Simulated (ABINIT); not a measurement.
# SiO2 (P6_322) in ABINIT: relaxation of cell and atoms with LDA

Aim: the relaxation of cell and atoms of SiO2 with LDA.

All numbers are computed with ABINIT 10.8.3 (patched build); they aren't measurements. Logs are shortened: lines on timing, memory, paths and dates and some standing lists are left out, and cuts for length are marked. The log counts tension as positive stress, the text compression.

### 1 Starting point

It takes space group P6_322 (No. 182, hexagonal). Conventional cell: a = 5.069 Å, b = 5.069 Å, c = 8.558 Å, α = 90.00°, β = 90.00°, γ = 120.00°. Around Si (site symmetry 3) lie 4 O at 1.60 to 1.61 Å. O (site symmetry 2) has 2 Si at 1.61 Å as nearest neighbours. Around O (site symmetry 32) lie 2 Si at 1.60 Å.

The cell comes from a database or a generator and needn't be the stable form of this composition.

### 2 Relaxation of cell and atoms, LDA

run.abi reads:

```
# Pseudopotentials
pp_dirpath "./"
pseudos "Si.LDA_PW-JTH.xml, O.LDA_PW-JTH.xml"

# Structure
acell 3*1.0
rprim
     9.5791613548     0.0000000000     0.0000000000
    -4.7895806773     8.2957970802     0.0000000000
     0.0000000000     0.0000000000    16.1731993813
ntypat 2
znucl 14 8
natom 12
typat 1 1 1 1 2 2 2 2 2 2 2 2
xcart
    -0.0000000004     5.5305313871     7.0697227181
    -0.0000000004     5.5305313871     1.0168769725
     4.7895806779     2.7652656931     9.1034766632
     4.7895806779     2.7652656931    15.1563224088
     4.0353054905     0.0000000000     0.0000000000
    -0.0000000004     5.5305313871     4.0432998453
     4.7895806779     2.7652656931    12.1298995360
    -2.7719279321     4.8011200134     8.0865996907
     2.7719279322     4.8011200134     0.0000000000
     5.5438558643     0.0000000000     8.0865996907
     2.0176527453     3.4946770668     8.0865996907
    -2.0176527452     3.4946770668     0.0000000000
chkprim 0
chksymtnons 0
tolsym 1.0e-6

# Plane-wave basis
ecut 23.0
pawecutdg 45.0
pawovlp -1

# k points
kptopt 1
ngkpt 5 5 3
nshiftk 1
shiftk 0.0 0.0 0.0

# Exchange and correlation
ixc 7

# Bands and occupations
nband 40
occopt 3
tsmear 0.05 eV

# SCF cycle
nstep 100
tolvrs 1.0e-9

# Output
iomode 3
prtwf 0
prtden 0
prteig 0
prtebands 0
prtvol 2

# Relaxation
ionmov 22
ntime 60
tolmxf 5.0e-5
optcell 2
dilatmx 1.08
ecutsm 0.5
```

Potentials or basis: JTH PAW LDA v2.0.

Launch:

```bash
$ mpirun --bind-to none -np 4 abinit run.abi > log 2>&1
```

run.abo:

```text
.Version 10.8.3 of ABINIT
 Symmetries : space group P6_3 2 2 (#182); Bravais hP (primitive hexag.)
================================================================================
 Values of the parameters that define the memory need of the present run
     intxc =       0    ionmov =      22      iscf =      17    lmnmax =       8
     lnmax =       4     mgfft =      80  mpssoang =       2    mqgrid =    5275
     natom =      12  nloc_mem =       2    nspden =       1   nspinor =       1
    nsppol =       1      nsym =      12    n1xccc =       1    ntypat =       2
    occopt =       3   xclevel =       1
       mpw =        8552          nfft =      184320          nkpt =          10
Pmy_natom=         3
 PAW method is used; the additional fine FFT grid is defined by:
   mgfftf=       108    nfftf =    442368
================================================================================
================================================================================

--------------------------------------------------------------------------------
------------- Echo of variables that govern the present computation ------------
--------------------------------------------------------------------------------
 -outvars: echo values of preprocessed input variables --------
            acell      1.0000000000E+00  1.0000000000E+00  1.0000000000E+00 Bohr
              amu      2.80855000E+01  1.59994000E+01
          chkprim           0
      chksymtnons           0
          dilatmx      1.08000000E+00
             ecut      2.30000000E+01 Hartree
           ecutsm      5.00000000E-01 Hartree
           ionmov          22
              ixc           7
         kptrlatt        5    0    0      0    5    0      0    0    3
          kptrlen      4.78958068E+01
            natom          12
            nband          40
            ngfft          48      48      80
          ngfftdg          64      64     108
             nkpt          10
            nstep         100
             nsym          12
            ntime          60
           ntypat           2
           occopt           3
          optcell           2
        pawecutdg      4.50000000E+01 Hartree
          pawovlp     -1.0000000000E+00
           prtden           0
        prtebands           0
           prteig           0
           prtvol           2
            prtwf           0
            rprim      9.5791613548E+00  0.0000000000E+00  0.0000000000E+00
                      -4.7895806773E+00  8.2957970802E+00  0.0000000000E+00
                       0.0000000000E+00  0.0000000000E+00  1.6173199381E+01
          spgroup         182
           tolsym      1.00000000E-06
           tolvrs      1.00000000E-09
           tsmear      1.83746611E-03 Hartree
            typat      1  1  1  1  2  2  2  2  2  2  2  2
           useylm           1
           xangst      3.5278859829E-11  2.9266311721E+00  3.7411361473E+00
                       3.5278859829E-11  2.9266311721E+00  5.3810811979E-01
                       2.5345369426E+00  1.4633155860E+00  4.8173523869E+00
                       2.5345369426E+00  1.4633155860E+00  8.0203804144E+00
                       2.1353917032E+00  8.1230332796E-17 -5.9386443916E-16
                       3.5278859829E-11  2.9266311721E+00  2.1396221335E+00
                       2.5345369426E+00  1.4633155860E+00  6.4188664006E+00
                      -1.4668410909E+00  2.5406432962E+00  4.2792442671E+00
                       1.4668410910E+00  2.5406432962E+00 -5.9386443916E-16
                       2.9336821819E+00  8.1230332796E-17  4.2792442671E+00
                       1.0676958516E+00  1.8493034620E+00  4.2792442671E+00
                      -1.0676958516E+00  1.8493034620E+00 -5.9386443916E-16
            xcart      6.6667383111E-11  5.5305313868E+00  7.0697227181E+00
                       6.6667383111E-11  5.5305313868E+00  1.0168769725E+00
                       4.7895806774E+00  2.7652656934E+00  9.1034766632E+00
                       4.7895806774E+00  2.7652656934E+00  1.5156322409E+01
                       4.0353054905E+00  1.5350308210E-16 -1.1222411459E-15
                       6.6667383111E-11  5.5305313868E+00  4.0432998453E+00
                       4.7895806774E+00  2.7652656934E+00  1.2129899536E+01
                      -2.7719279321E+00  4.8011200134E+00  8.0865996906E+00
                       2.7719279322E+00  4.8011200134E+00 -1.1222411459E-15
                       5.5438558643E+00  1.5350308210E-16  8.0865996906E+00
                       2.0176527453E+00  3.4946770668E+00  8.0865996906E+00
                      -2.0176527452E+00  3.4946770668E+00 -1.1222411459E-15
             xred      3.3333333333E-01  6.6666666667E-01  4.3712580000E-01
                       3.3333333333E-01  6.6666666667E-01  6.2874199999E-02
                       6.6666666667E-01  3.3333333333E-01  5.6287420000E-01
                       6.6666666667E-01  3.3333333333E-01  9.3712580000E-01
                       4.2125874500E-01  1.8503717077E-17 -6.9388939039E-17
                       3.3333333333E-01  6.6666666667E-01  2.5000000000E-01
                       6.6666666667E-01  3.3333333333E-01  7.5000000000E-01
                       3.7007434153E-17  5.7874125500E-01  5.0000000000E-01
[... 3474 lines left out ...]
   2.00000    2.00000    2.00000    2.00000    2.00000    2.00000    2.00000    2.00000
   2.00000    2.00000    2.00000    2.00000    2.00000    2.00000    2.00000    2.00000
   2.00000    2.00000    2.00000    2.00000    2.00000    2.00000    2.00000    2.00000
   0.00000    0.00000    0.00000    0.00000    0.00000    0.00000    0.00000    0.00000
 kpt#   2, nband= 40, wtk=  0.08000, kpt=  0.2000  0.0000  0.0000 (reduced coord)
  -0.73051   -0.71474   -0.68513   -0.66088   -0.65493   -0.65468   -0.65453   -0.65400
  -0.37748   -0.33101   -0.28115   -0.24637   -0.24098   -0.23572   -0.22951   -0.22789
  -0.14107   -0.12677   -0.12273   -0.11514   -0.11167   -0.10528   -0.10165   -0.09923
  -0.09114   -0.08974   -0.07096   -0.05990   -0.05128   -0.04812   -0.03355   -0.02663
[... 88 lines left out ...]
   2.00000    2.00000    2.00000    2.00000    2.00000    2.00000    2.00000    2.00000
   2.00000    2.00000    2.00000    2.00000    2.00000    2.00000    2.00000    2.00000
   0.00000    0.00000    0.00000    0.00000    0.00000    0.00000    0.00000    0.00000
 kpt#  10, nband= 40, wtk=  0.16000, kpt=  0.4000  0.2000  0.3333 (reduced coord)
  -0.71279   -0.70800   -0.69199   -0.68636   -0.65564   -0.65536   -0.65511   -0.65498
  -0.33772   -0.32704   -0.28652   -0.27517   -0.22917   -0.22592   -0.22376   -0.21851
  -0.14222   -0.13780   -0.13437   -0.13134   -0.11222   -0.10831   -0.10578   -0.09878
  -0.08556   -0.08506   -0.06863   -0.06632   -0.05642   -0.05300   -0.04733   -0.03588
   0.27511    0.28250    0.29062    0.29259    0.30834    0.31435    0.33609    0.34373
      occupation numbers for kpt#  10
   2.00000    2.00000    2.00000    2.00000    2.00000    2.00000    2.00000    2.00000
   2.00000    2.00000    2.00000    2.00000    2.00000    2.00000    2.00000    2.00000
   2.00000    2.00000    2.00000    2.00000    2.00000    2.00000    2.00000    2.00000
   2.00000    2.00000    2.00000    2.00000    2.00000    2.00000    2.00000    2.00000
   0.00000    0.00000    0.00000    0.00000    0.00000    0.00000    0.00000    0.00000
 Total charge density [el/Bohr^3]
)     Maximum=    1.0853E+00  at reduced coord.    0.0000    0.6094    0.5000
)Next maximum=    1.0853E+00  at reduced coord.    0.6094    0.0000    0.5000
)     Minimum=   -2.0855E-02  at reduced coord.    0.3281    0.6563    0.0648
)Next minimum=   -2.0855E-02  at reduced coord.    0.3281    0.6719    0.0648
   Integrated=    6.4000E+01

--- !EnergyTerms
iteration_state     : {dtset: 1, itime: 19, icycle: 1, }
comment             : Components of total free energy in Hartree
kinetic             :  6.86530656907199E+01
hartree             :  6.77010618447445E+01
xc                  : -3.31008358904824E+01
Ewald energy        : -7.20019572736774E+01
psp_core            :  2.64667025393391E+00
local_psp           : -1.95390865170744E+02
PAW spherical_terms :  1.55949524743114E+01
internal            : -1.45897908071194E+02
'-kT*entropy'       :  5.01308324794153E-15
total_energy        : -1.45897908071194E+02
total_energy_eV     : -3.97008432900590E+03
...

--- !EnergyTermsDC
iteration_state     : {dtset: 1, itime: 19, icycle: 1, }
comment             : '"Double-counting" decomposition of free energy'
band_energy         : -1.79922032303971E+01
Ewald energy        : -7.20019572736774E+01
psp_core            :  2.64667025393391E+00
xc_dc               : -6.30230655361524E+01
PAW spherical_terms :  4.47264303510544E+00
internal            : -1.45897912751188E+02
'-kT*entropy'       :  5.01308324794153E-15
total_energy_dc     : -1.45897912751188E+02
total_energy_dc_eV  : -3.97008445635500E+03
...

--- !EnergyTermsWithPAWCore
iteration_state     : {dtset: 1, itime: 19, icycle: 1, }
comment             : 'Components of total free energy, including PAW core contributions'
Total energy        : -1.75532343562265E+03
Total energy DC     : -1.75532344030264E+03
Total energy (eV)   : -4.77647839933502E+04
Total energy DC (eV): -4.77647841206993E+04
...

 rms coord change=  1.8696E-03   atom, delta coord (reduced):
     1        0.000000000000      0.000000000000     -0.000049860417
     2        0.000000000000      0.000000000000      0.000049860417
     3        0.000000000000     -0.000000000000      0.000049860417
     4        0.000000000000     -0.000000000000     -0.000049860417
     5       -0.003965800050     -0.000000000000      0.000000000000
     6        0.000000000000      0.000000000000      0.000000000000
     7        0.000000000000     -0.000000000000      0.000000000000
     8       -0.000000000000      0.003965800050      0.000000000000
     9        0.003965800050      0.003965800050      0.000000000000
    10        0.003965800050     -0.000000000000      0.000000000000
    11       -0.003965800050     -0.003965800050      0.000000000000
    12       -0.000000000000     -0.003965800050      0.000000000000

 Cartesian components of stress tensor (hartree/bohr^3)
  sigma(1 1)= -1.68419416E-08  sigma(3 2)=  0.00000000E+00
  sigma(2 2)= -1.68419381E-08  sigma(3 1)=  0.00000000E+00
  sigma(3 3)=  2.43025853E-07  sigma(2 1)= -2.53535306E-14

-Cartesian components of stress tensor (GPa)         [Pressure= -2.0530E-03 GPa]
- sigma(1 1)= -4.95507029E-04  sigma(3 2)=  0.00000000E+00
- sigma(2 2)= -4.95506925E-04  sigma(3 1)=  0.00000000E+00
- sigma(3 3)=  7.15006744E-03  sigma(2 1)= -7.45926623E-10

== END DATASET(S) ==============================================================
================================================================================

 -outvars: echo values of variables after computation  --------
            acell      9.4995915403E+00  9.4995915402E+00  1.6101087965E+01 Bohr
           etotal     -1.4589791275E+02
            fcart      2.2754563077E-23  3.3148058208E-23 -2.7374913654E-05
                       2.6469779602E-23  3.9583001990E-23  2.7374913654E-05
                       2.2754563077E-23  4.1727983251E-23  2.7374913654E-05
                       2.6469779602E-23  1.3843226862E-23 -2.7374913654E-05
                       1.5525114691E-06 -1.8714615743E-17  5.6468715985E-22
                       2.6469779602E-23  3.5293170388E-23  5.6468649091E-22
                       2.6469666222E-23  3.5293432227E-23  5.6468649091E-22
                       7.7625573455E-07 -1.3445143719E-06  5.6469505328E-22
                      -7.7625573455E-07 -1.3445143719E-06  5.6467792854E-22
                      -1.5525114691E-06  1.8714477491E-17  5.6469438434E-22
                       7.7625573455E-07  1.3445143719E-06  5.6470361565E-22
                      -7.7625573455E-07  1.3445143719E-06  5.6468649091E-22
            rprim      1.0000000000E+00  0.0000000000E+00  0.0000000000E+00
                      -4.9999999999E-01  8.6602540379E-01  0.0000000000E+00
                       0.0000000000E+00  0.0000000000E+00  1.0000000000E+00
           strten     -1.6841941588E-08 -1.6841938059E-08  2.4302585275E-07
                       0.0000000000E+00  0.0000000000E+00 -2.5353530603E-14
           xangst      3.4985499916E-11  2.9023209542E+00  3.7240307228E+00
                       3.4985499916E-11  2.9023209542E+00  5.3613368518E-01
                       2.5134836763E+00  1.4511604771E+00  4.7962980931E+00
                       2.5134836763E+00  1.4511604771E+00  7.9841951308E+00
                       2.0977180107E+00 -4.0278777697E-16 -2.3648663072E-16
                       3.4985499916E-11  2.9023209542E+00  2.1300822040E+00
                       2.5134836763E+00  1.4511604771E+00  6.3902466120E+00
                      -1.4646246709E+00  2.5368043441E+00  4.2601644080E+00
                       1.4646246710E+00  2.5368043441E+00 -2.3648663072E-16
                       2.9292493419E+00 -4.0278777697E-16  4.2601644080E+00
                       1.0488590054E+00  1.8166770873E+00  4.2601644080E+00
                      -1.0488590053E+00  1.8166770873E+00 -2.3648663072E-16
             xred      3.3333333333E-01  6.6666666667E-01  4.3707593958E-01
                       3.3333333333E-01  6.6666666667E-01  6.2924060416E-02
                       6.6666666667E-01  3.3333333333E-01  5.6292406042E-01
                       6.6666666667E-01  3.3333333333E-01  9.3707593958E-01
                       4.1729294495E-01 -9.2520844140E-17 -2.7755575616E-17
                       3.3333333333E-01  6.6666666667E-01  2.5000000000E-01
                       6.6666666667E-01  3.3333333333E-01  7.5000000000E-01
                      -3.7005175400E-17  5.8270705505E-01  5.0000000000E-01
                       5.8270705505E-01  5.8270705505E-01 -2.7755575616E-17
                       5.8270705505E-01 -9.2520844140E-17  5.0000000000E-01
                       4.1729294495E-01  4.1729294495E-01  5.0000000000E-01
                      -3.7005175400E-17  4.1729294495E-01 -2.7755575616E-17
 Calculation completed.
```

Wall time 19 min (4 MPI ranks of Arm Neoverse V1, shared host); peak memory 0.76 GiB.

What came out:

| Quantity | Value |
| --- | --- |
| Free energy | -3970.0845 eV |
| Relaxed volume | 15.54 Å³/atom |
| Relaxed cell | a = 5.027 Å, b = 5.027 Å, c = 8.520 Å, α = 90.00°, β = 90.00°, γ = 120.00° |
| Space group after relaxing (to 0.05 Å) | P6_322 (No. 182) |
| Energy gained by relaxing | 1.8 meV/atom |
| Ionic steps | 19 |
| Pressure after relaxing | 0.0 GPa |
| Band gap on the k mesh | 5.47 eV, indirect (least direct gap 5.48 eV) |

Step by step:
```csv
step,energy change (eV),largest force (eV/Å),pressure (GPa),volume (Å³)
1,0.0000,0.1323,-2.34,190.45
2,-0.0158,0.0581,-1.14,189.09
3,-0.0200,0.1205,0.02,187.80
4,-0.0166,0.3204,0.31,187.47
5,-0.0203,0.0838,-0.06,187.89
6,-0.0204,0.0668,-0.05,187.88
7,-0.0205,0.0099,-0.01,187.82
8,-0.0206,0.0099,-0.01,187.82
9,-0.0185,0.2128,-0.08,187.02
10,-0.0206,0.0070,-0.03,187.75
11,-0.0207,0.0087,-0.04,187.73
12,-0.0207,0.0170,-0.03,187.57
13,-0.0209,0.0071,-0.04,187.32
14,-0.0210,0.0094,0.02,187.06
15,-0.0211,0.0222,0.03,186.96
16,-0.0211,0.0283,0.06,186.61
17,-0.0211,0.0043,0.03,186.63
18,-0.0211,0.0023,0.01,186.53
19,-0.0211,0.0014,0.00,186.47
```

Final structure:
```
Si O
1.0
     5.02697    0.00000    0.00000
    -2.51348    4.35348    0.00000
     0.00000    0.00000    8.52033
Si O
4 8
Direct
  0.33333 0.66667 0.43708
  0.33333 0.66667 0.06292
  0.66667 0.33333 0.56292
  0.66667 0.33333 0.93708
  0.41729 0.00000 0.00000
  0.33333 0.66667 0.25000
  0.66667 0.33333 0.75000
  0.00000 0.58271 0.50000
  0.58271 0.58271 0.00000
  0.58271 0.00000 0.50000
  0.41729 0.41729 0.50000
  0.00000 0.41729 0.00000
```

Levels at points of the mesh, in eV from the valence-band top:
```tsv
k point	band 29	band 30	band 31	band 32	band 33	band 34	band 35	band 36
(0.00, 0.00, 0.00)	-0.73	-0.68	-0.01	-0.01	5.47	7.81	8.11	8.77
```

Caveat: an odd mesh through Γ misses points on the zone boundary, where band edges often lie; the atomic spheres overlap.
